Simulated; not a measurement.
What is wrong with this input? (NbP2)

The input below was meant for crystalline NbP2, with PBE, plane waves and PAW.

```yaml
crystal:
  lattice:
    - [4.4440017392, -1.6518649596, 0.0]
    - [4.4440017392, 1.6518649596, 0.0]
    - [-3.6822424675, 0.0, 6.6228937678]
  atoms:
    - { symbol: Nb, position: [0.84014981, 0.84014981, 0.79883344] }
    - { symbol: Nb, position: [0.15985019, 0.15985019, 0.20116656] }
    - { symbol: P, position: [0.59729157, 0.59729157, 0.90151873] }
    - { symbol: P, position: [0.40270843, 0.40270843, 0.09848127] }
    - { symbol: P, position: [0.13267672, 0.13267672, 0.52639047] }
    - { symbol: P, position: [0.86732328, 0.86732328, 0.47360953] }
basis:
  ecutwfc: 420
kpoints:
  mp_grid: { grid: [12, 12, 6] }
hamiltonian:
  xc: pbe
scf:
  occupations: { method: gaussian, width: 0.1 }
  n_extra_bands: 0
output:
  forces: true
  stress: true
  eigenvalues: true
```

Command:

```bash
dft run input.yaml --threads 1 --pin off --max-ram 2560MiB --backend cpu --events-out ev --progress --plain --runs-dir out
```

Output, shortened:

```text
Error: inconsistent input (scf.n_extra_bands, scf.occupations.method): n_bands = 23 leaves no empty band above the 23 bands per channel that the deck's 46 electrons occupy, and the occupations search for the Fermi level (a smearing at a finite width, or tetrahedra): a level found among occupied bands alone can fill a metal as an insulator …
```

**Question.** What is wrong, and how is it cured?

**Answer.** The fault is no empty bands beside a smearing. A smearing spreads electrons over states above the Fermi level, and these must be among the bands solved. The cure is more bands.

Mended input, as a difference:

```diff
 scf:
-  n_extra_bands: 0
```

Result of the mended run: a pressure of -0.72 GPa, a largest force of 0.225 eV/Å.

The mended run took 14 s on 1 thread of AMD EPYC 9R45 (Zen 5) (shared host), peak memory 0.74 GiB.